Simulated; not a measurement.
## Calculated 17O NMR of the central transition for SiO2

Cell: a Materials Project structure (computed, not necessarily an observed phase), taken as it stands.

```
Si O
1.0
     8.27706    0.00000    0.00000
     0.00000    4.40434    2.48102
     0.00000   -4.40434    2.48102
Si O
4 8
Cartesian
  7.7583 -1.4465 2.4589
  3.6198 1.4465 2.4589
  4.6573 -1.4465 2.4589
  0.5187 1.4465 2.4589
  0.0000 0.0000 1.9679
  4.4971 1.9088 3.7283
  2.0693 1.3758 2.8908
  3.7800 -1.9088 3.7283
  6.2078 -1.3758 2.8908
  0.3586 -1.9088 3.7283
  4.1385 0.0000 1.9679
  7.9185 1.9088 3.7283
```

Sites (sets of like atoms) are named by element and the number of their first atom in this list.

All values are calculated (DFT, r2SCAN, plane waves and PAW (field gradients read without the response of the frozen cores, which leaves them typically 4 to 6 % off), scalar-relativistic, 500 eV cutoff, Γ-centred 3×6×6 k-points, Fermi–Dirac smearing 0.02 eV), not measured.

17O has I = 5/2 and Q = -25.58 mb (Pyykkö 2018); at 35.2 T its Larmor frequency is ν₀ = 203.3 MHz. Only the quadrupole interaction is simulated: positions count from each site's isotropic chemical shift, and J coupling is left out, as are shift anisotropy and dipolar coupling, which fast spinning averages.

(1) Give C_Q, η, the quadrupolar product P_Q = |C_Q|(1 + η²/3)^½, the second-order isotropic shift and the breadth of the pattern (fast magic-angle spinning) for each O site.

Answers

(1) 

| site | first shell | C_Q (MHz) | η | P_Q (MHz) | δ_QIS (ppm) | breadth (kHz) |
| --- | --- | --- | --- | --- | --- | --- |
| O5 | 2 Si at 1.61 Å, angle 145° | -5.82 | 0.18 | 5.85 | -4.97 | 2.27 |
| O6 | 2 Si at 1.61 Å, angle 147° | -5.91 | 0.16 | 5.94 | -5.12 | 2.33 |
| O7 | 2 Si at 1.61 Å, angle 148° | -5.94 | 0.13 | 5.96 | -5.16 | 2.33 |

δ_QIS = −(ν_Q²/30ν₀²)[I(I+1) − 3/4](1 + η²/3) × 10⁶ ppm with ν_Q = 3|C_Q|/[2I(2I−1)]; it falls as 1/B₀² in ppm, and the breadth as 1/B₀ in kHz.

At O5, O6 and O7 V_zz runs parallel to the line that joins its two neighbours (within 1°) in each case.

Hardware: 1 thread of Intel Xeon Platinum 8488C (Sapphire Rapids) (x86_64; 16 cores open to the job, memory cap 3.0 GiB, no GPU), a shared host with a load of 0.2 a core. Wall time 33 s, CPU time 32 s, peak memory 0.86 GiB.
